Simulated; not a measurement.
Au: relaxation of cell and atoms with r2SCAN

Au:

```xyz
1
Lattice="-1.6573 1.6573 1.6573 1.6573 -1.6573 1.6573 1.6573 1.6573 -1.6573" Properties=species:S:1:pos:R:3 pbc="T T T"
Au    0.0000    0.0000    0.0000
```

This isn't the form of Au at room conditions, which is fcc.

```json
{
  "Program": "unnamed code",
  "Task": "relaxation of cell and atoms",
  "Functional": "r2SCAN",
  "Potentials or basis": "built-in PAW",
  "Cutoff": "500 eV (not typed: the program's choice for these potentials)",
  "k mesh": "11 × 11 × 11",
  "Occupations": "fermi-dirac, width 0.05 eV",
  "Spin": "no spin polarisation",
  "Target pressure": "30 GPa",
  "Target pressure (GPa)": "30"
}
```

```json
{
 "Relaxed volume": "15.41 Å³/atom",
 "Relaxed cell": "a = 2.715 Å, b = 2.715 Å, c = 2.715 Å, α = 109.47°, β = 109.47°, γ = 109.47°",
 "Space group after relaxing (to 0.05 Å)": "Im-3m (No. 229)",
 "Energy change on relaxing (the enthalpy is what falls)": "+173.0 meV/atom",
 "Ionic steps": "6",
 "Pressure after relaxing": "30.0 GPa",
 "Band gap on the k mesh": "none (metal or under the smearing width)"
}
```

Step by step:
| step | energy change (eV) | largest force (eV/Å) | volume (Å³) |
| --- | --- | --- | --- |
| 1 | 0.0000 | 0.0000 | 18.21 |
| 2 | 0.1272 | 0.0000 | 15.67 |
| 3 | 0.1920 | 0.0000 | 15.31 |
| 4 | 0.1714 | 0.0000 | 15.41 |
| 5 | 0.1721 | 0.0000 | 15.41 |
| 6 | 0.1730 | 0.0000 | 15.41 |

Final structure:
```
Au
1.0
    -1.56762    1.56762    1.56762
     1.56762   -1.56762    1.56762
     1.56762    1.56762   -1.56762
Au
1
Cartesian
  0.0000 0.0000 0.0000
```

Levels at points of the mesh, in eV from the Fermi level:
```csv
k point,band 6,band 7,band 8,band 9,band 10,band 11,band 12,band 13,band 14
"(0.00, 0.00, 0.00)",-5.65,-5.65,-5.65,-3.32,-3.32,17.31,17.31,17.31,27.37
```

Run time: 9.7 s on 2 threads of Intel(R) Xeon(R) Processor @ 2.70GHz, on a shared host, peak memory 0.39 GiB.

Caveat: the volume moved by over 15 %; the plane-wave basis is chosen anew once the cell has moved, so the energies of steps on either side of that aren't comparable; the PAW data sets come from PBE, with cores solved anew for the run's functional, which leaves a small shift of forces and pressure. The run has no spin-orbit coupling, so splittings on Au are missing.
